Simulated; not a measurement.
Bands of ZnAg

```
CELL_PARAMETERS angstrom
3.15600 0.00000 0.00000
0.00000 3.15600 0.00000
0.00000 0.00000 3.15600
ATOMIC_POSITIONS crystal
Zn 0.50000 0.50000 0.50000
Ag 0.00000 0.00000 0.00000
```

Atoms are numbered in the order listed.

The cell is COD entry 9008800, as deposited and not checked against the literature; nothing was relaxed.

Method: DFT, PBE, all-electron LAPW, scalar-relativistic.

Sampling and basis: a Γ-centred 12×12×12 k mesh, Fermi–Dirac smearing of 0.03 eV, basis error target 0.25 meV/atom, no spin polarisation.

Points in fractions of the reciprocal vectors of this cell: Γ (0, 0, 0), X (0, 0.5, 0), M (0.5, 0.5, 0), R (0.5, 0.5, 0.5). The path joins them by straight lines in the order Γ–X–M–Γ–R–X–R–M; legs that retrace an earlier one aren't tabulated. Energies are in eV from the Fermi level.

(1) Metal or insulator at this level of theory?

(2) Tabulate bands 20 to 27, counted from the lowest band of the run, along the path.

Answers

(1) No gap opens: metallic or semimetallic.

(2) 
| k (1/Å) | point | band 20 | band 21 | band 22 | band 23 | band 24 | band 25 | band 26 | band 27 |
| --- | --- | --- | --- | --- | --- | --- | --- | --- | --- |
| 0.00 | Γ | -5.43 | -5.43 | -4.29 | -4.29 | -4.29 | 5.37 | 5.37 | 5.37 |
| 0.25 |  | -5.46 | -5.37 | -4.42 | -4.42 | -4.31 | 3.59 | 5.79 | 5.79 |
| 0.50 |  | -5.55 | -5.22 | -4.71 | -4.71 | -4.35 | 0.85 | 6.98 | 6.98 |
| 0.75 |  | -5.66 | -5.10 | -4.99 | -4.99 | -4.40 | -1.50 | 8.74 | 8.74 |
| 1.00 | X | -5.71 | -5.15 | -5.09 | -5.09 | -4.42 | -2.58 | 10.51 | 10.51 |
| 1.24 |  | -5.71 | -5.57 | -4.99 | -4.43 | -4.33 | -2.53 | 7.69 | 8.97 |
| 1.49 |  | -5.50 | -5.13 | -4.77 | -4.45 | -3.37 | -2.34 | 4.87 | 5.94 |
| 1.74 |  | -5.20 | -4.56 | -4.47 | -4.32 | -2.29 | -1.95 | 2.57 | 3.44 |
| 1.99 | M | -5.10 | -4.48 | -4.48 | -3.93 | -1.58 | -1.58 | 1.44 | 2.27 |
| 2.34 |  | -5.28 | -4.62 | -4.47 | -4.46 | -3.71 | -0.52 | 1.94 | 5.12 |
| 2.69 |  | -5.44 | -5.06 | -4.92 | -4.76 | -4.40 | 1.56 | 2.58 | 8.25 |
| 3.05 |  | -5.44 | -5.35 | -4.55 | -4.52 | -4.32 | 3.92 | 4.00 | 6.20 |
| 3.40 | Γ | -5.43 | -5.43 | -4.29 | -4.29 | -4.29 | 5.37 | 5.37 | 5.37 |
| 3.83 |  | -5.36 | -5.36 | -4.67 | -4.46 | -4.46 | 4.30 | 4.31 | 4.31 |
| 4.26 |  | -5.18 | -5.18 | -4.77 | -4.77 | -4.16 | 3.06 | 3.06 | 3.35 |
| 4.69 |  | -5.76 | -5.76 | -4.22 | -4.22 | -0.85 | 2.62 | 2.98 | 2.98 |
| 5.12 | R | -6.17 | -6.17 | -3.90 | -3.90 | 1.70 | 4.14 | 4.14 | 4.14 |
| 5.47 |  | -5.90 | -5.87 | -4.21 | -4.03 | 0.63 | 0.97 | 3.12 | 4.94 |
| 5.83 |  | -5.47 | -5.44 | -4.86 | -4.37 | -1.80 | -1.45 | 4.93 | 6.08 |
| 6.18 |  | -5.79 | -5.45 | -5.19 | -4.45 | -3.78 | -2.43 | 7.72 | 7.93 |
| 6.53 | X | -5.71 | -5.15 | -5.09 | -5.09 | -4.42 | -2.58 | 10.51 | 10.51 |
| 7.94 | R | -6.17 | -6.17 | -3.90 | -3.90 | 1.70 | 4.14 | 4.14 | 4.14 |
| 8.19 |  | -6.00 | -6.00 | -4.11 | -3.90 | 1.61 | 2.32 | 2.32 | 3.42 |
| 8.44 |  | -5.51 | -5.51 | -4.57 | -3.92 | 0.51 | 0.51 | 1.50 | 2.71 |
| 8.68 |  | -4.96 | -4.87 | -4.87 | -3.93 | -0.93 | -0.93 | 1.45 | 2.37 |
| 8.93 | M | -5.10 | -4.48 | -4.48 | -3.93 | -1.58 | -1.58 | 1.44 | 2.27 |

The run behind this (2 atoms in its input) needed 16 s of wall time on one thread (processor not recorded). The program was a development build.
